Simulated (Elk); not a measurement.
The system is KCl (Sylvite).

```
CELL_PARAMETERS angstrom
0.00000 3.14647 3.14647
3.14647 0.00000 3.14647
3.14647 3.14647 0.00000
ATOMIC_POSITIONS crystal
K 0.00000 0.00000 0.00000
Cl 0.50000 0.50000 0.50000
```

Base run:

* Program: Elk 11.2.3 (patched build)
* Functional: TB-mBJ
* Potentials or basis: APW+lo
* rgkmax: 8
* k mesh: 7 × 7 × 7
* Occupations: fermi-dirac, width 0.05 eV
* Spin: no spin polarisation

Its results: band gap on the k mesh 8.32 eV, direct.

After a change of settings the same cell gave: band gap on the k mesh 4.75 eV, direct. Which change was it?
A. functional from TB-mBJ to LDA
B. muffin-tin radii from K 2.4, Cl 2.2 bohr to Cl 2.2, K 2.4 bohr
C. functional from TB-mBJ to PBEsol
D. functional from TB-mBJ to PBE

A.

Caveats: this is a model potential without an energy functional, so only levels have meaning (some runs).

Not every run made on this cell is shown here.

Cost: 5 timed runs behind this (inputs of 2 atoms) needed 10 to 34 s of wall time each (median 10 s), on 2 to 4 threads of Arm Neoverse V2. The hosts were shared, so the times are rough.
